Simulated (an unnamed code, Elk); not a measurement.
**Code against code: AgBr (Fm-3m)**

```
CELL_PARAMETERS angstrom
0.00000 2.87015 2.87015
2.87015 0.00000 2.87015
2.87015 2.87015 0.00000
ATOMIC_POSITIONS crystal
Ag 0.00000 0.00000 0.00000
Br 0.50000 0.50000 0.50000
```

Cell and positions are as listed in the database, not relaxed. Both programs use LDA, scalar-relativistic bands, a 8×8×8 mesh for the density and a 16×16×16 mesh for the levels. Elk 11.2.3 with local patches: APW+lo, RKmax 7.5, extra and conduction local orbitals on the fine mesh. The unnamed code: LAPW with a basis error target of 1 meV/atom.

**Question.** Elk gives a gap of 0.375 eV and a least direct gap of 2.312 eV on the mesh. What does the unnamed code give?

**Answer.** 0.376 and 2.310 eV: differences of 1 and -2 meV.

**Question.** How do the interband spectra along x compare, as means of ε₂ over windows of 3 eV (independent particles; Gaussian lines of σ = 0.15 eV in the unnamed code, Lorentzian lines of half width 0.11 eV in Elk)?

**Answer.** 

| window (eV) | Elk | unnamed code | unnamed code/Elk |
| --- | --- | --- | --- |
| 3 to 6 | 7.02 | 7.34 | 1.05 |
| 6 to 9 | 4.23 | 4.26 | 1.01 |
| 9 to 12 | 3.18 | 3.23 | 1.02 |
| 12 to 15 | 1.19 | 1.15 | 0.97 |
| 15 to 18 | 1.07 | 1.08 | 1.01 |
| 18 to 21 | 0.88 | 0.88 | 1.00 |
| 21 to 24 | 0.60 | 0.59 | 0.99 |
| 24 to 27 | 0.56 | 0.56 | 1.01 |

Lorentzian tails move some weight between windows, most of all next to a gap or a strong peak.

**Question.** How do the band masses at Γ compare (mₑ, negative for holes; Cartesian directions; Elk from fits to levels on short lines; the unnamed code from band slopes)?

**Answer.** 

| side | direction | branch from the edge | Elk | unnamed code |
| --- | --- | --- | --- | --- |
| conduction | 100 | 1 | 0.174 | 0.174 |
| conduction | 110 | 1 | 0.174 | 0.174 |
| conduction | 111 | 1 | 0.174 | 0.174 |

Limits of these numbers: no spin-orbit coupling on heavy atoms; semilocal gaps are low, and what follows the gap (onsets, screening, light masses) shifts with it; filled d bands lie too high at this level, so their transitions start too early; the listed cell is idealised, measured hot or off later refinements; without spin-orbit coupling, bands that meet at the valence top are not the light and heavy holes of experiment.

Run times (inputs of 2 atoms): wall time on one thread of Arm Neoverse V2. For example: LDA band structure in the unnamed code, 1.7 min. Time covers all that its run computed. The hosts were shared with other jobs. The unnamed code was a development build.
